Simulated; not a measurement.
YI under changes of volume

One of the cells (37.540 Å³/atom); the others are scaled copies at fixed shape and fractional positions:

```
I Y
1.0
     3.95597    0.00000    0.00000
    -1.97799    3.42597    0.00000
     0.00000    0.00000   11.07948
I Y
2 2
Direct
  0.66667 0.33333 0.18002
  0.33333 0.66667 0.81998
  0.33333 0.66667 0.37327
  0.66667 0.33333 0.62673
```

The cell comes from a database or a generator and needn't be the stable form of this composition.

* Program: an electronic-structure code
* Functional: PBE
* Potentials or basis: built-in PAW
* Cutoff: 420 eV (not typed: the program's choice for these potentials)
* k mesh: 8 × 8 × 3
* Occupations: fermi-dirac, width 0.05 eV
* Spin: no spin polarisation

```csv
volume (Å³/atom),energy over the lowest point (meV/atom),pressure (GPa),largest force (eV/Å)
35.288,15.14,2.4,0.342
36.039,6.25,1.5,0.203
36.789,1.33,0.7,0.087
37.540,0.00,-0.1,0.126
38.291,1.93,-0.7,0.160
39.042,6.79,-1.3,0.257
39.793,?,?,?
```

**Question.** What does the run at 39.793 Å³/atom give?

**Answer.** Energy over the lowest point 14.30 meV/atom; pressure -1.8 GPa; largest force 0.351 eV/Å.

Worked out: A Birch-Murnaghan fit of order 3 (a polynomial in V^(-2/3)) to the other rows has its minimum at 37.46 Å³/atom with B0 = V·E''(V) = 35 GPa and B' = 4.0 at fixed shape and positions, which overstates the stiffness. It gives 14.32 meV/atom at 39.793 Å³/atom, against the run's 14.30, and -dE/dV = -1.9 GPa, against -1.8.

Energies are extrapolated to zero smearing.

Caveats: this functional lacks dispersion, which binds the layers, so the pressure and a relaxed spacing across them are unreliable.

Cost: 7 timed runs behind this (PBE single point; inputs of 4 atoms) took 4.1 to 4.3 s of wall time each (median 4.2 s), on 2 threads of Arm Neoverse V1. Launch command: `dft run input.yaml --threads 2 --pin off --max-ram 5120MiB --backend cpu --events-out ev --progress --plain --runs-dir out`. The hosts were shared, so the times are rough. The program was a development build.
